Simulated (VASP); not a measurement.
LiC:

```
Li C
1.0
    -1.79576    2.40099    2.66538
     1.79576   -2.40099    2.66538
     1.79576    2.40099   -2.66538
Li C
2 2
Direct
  0.73931 0.23931 0.50000
  0.26069 0.76069 0.50000
  0.86974 0.00000 0.86974
  0.13026 0.00000 0.13026
```

The cell comes from a database or a generator and needn't be the stable form of this composition.

```yaml
Program: VASP 6.6.1
Task: relaxation of cell and atoms
Functional: PBE
Dispersion: D3(BJ)
Potentials_or_basis: VASP PAW PBE potentials, release 64 (Li_sv, C)
Cutoff: 600 eV
k_mesh: 8 × 8 × 8
Occupations: gaussian, width 0.02 eV
Spin: no spin polarisation
```

At the start: pressure -0.9 GPa; volume 11.49 Å³/atom.

Task: Where does the relaxation end?

Result: Over 39 steps the energy falls by 3.2 meV/atom and the volume is 11.02 Å³/atom (-4.1 %); space group Immm (No. 71, to 0.05 Å).

Step by step:
```tsv
step	energy change (eV)	largest force (eV/Å)	pressure (GPa)	volume (Å³)
1	0.0000	0.5970	-0.92	45.97
2	0.0958	3.5937	-6.19	45.53
3	-0.0028	0.0905	-1.77	45.91
4	-0.0093	0.0838	-1.02	45.12
5	-0.0121	0.0770	-0.09	44.23
6	-0.0113	0.4316	0.56	44.20
7	-0.0122	0.0545	0.07	44.23
8	-0.0125	0.0389	0.01	44.23
9	-0.0127	0.0116	-0.11	44.22
10	-0.0127	0.0116	-0.11	44.22
11	-0.0127	0.0102	-0.11	44.20
12	-0.0127	0.0482	-0.09	44.14
13	-0.0127	0.0414	-0.08	44.13
14	-0.0127	0.0232	-0.03	44.11
15	-0.0127	0.0133	0.07	44.07
16	-0.0127	0.0056	0.01	44.09
17	-0.0127	0.0041	0.01	44.09
18	-0.0127	0.0019	0.02	44.09
19	-0.0127	0.0043	0.02	44.09
20	-0.0127	0.0033	0.02	44.09
21	-0.0127	0.0022	0.02	44.09
22	-0.0127	0.0030	0.01	44.10
23	-0.0127	0.0100	0.02	44.11
24	-0.0127	0.0083	0.01	44.11
25	-0.0127	0.0025	0.00	44.12
26	-0.0127	0.0096	-0.03	44.13
27	-0.0127	0.0028	-0.02	44.12
28	-0.0127	0.0028	-0.01	44.12
29	-0.0127	0.0029	-0.01	44.12
30	-0.0127	0.0027	-0.01	44.12
31	-0.0127	0.0025	-0.01	44.12
32	-0.0127	0.0022	-0.01	44.11
33	-0.0127	0.0059	-0.01	44.11
34	-0.0127	0.0137	-0.01	44.10
35	-0.0127	0.0095	-0.01	44.10
36	-0.0127	0.0087	-0.01	44.10
37	-0.0127	0.0073	-0.01	44.10
38	-0.0127	0.0046	-0.01	44.10
39	-0.0127	0.0005	0.01	44.09
```

Final structure:
```
CELL_PARAMETERS angstrom
-1.76384 2.38483 2.62066
1.76384 -2.38483 2.62066
1.76384 2.38483 -2.62066
ATOMIC_POSITIONS crystal
Li 0.73827 0.23827 0.50000
Li 0.26173 0.76173 0.50000
C 0.86825 0.00000 0.86825
C 0.13175 0.00000 0.13175
```

Caveat: the cutoff is under 1.25 times the usual one of these potentials, so pressure, stress and relaxed cells hold a basis-set (Pulay) error; the standard files for N, O and F lose accuracy on very short bonds.

Cost: the PBE+D3(BJ) cell relaxation behind this (4 atoms in its input) needed 6.1 min (wall time) on one MPI rank of Intel Xeon Platinum 8559C (Emerald Rapids). Launch command: `mpirun -np 1 vasp_std > vasp.out`. The host was shared with other jobs, which can slow a run.
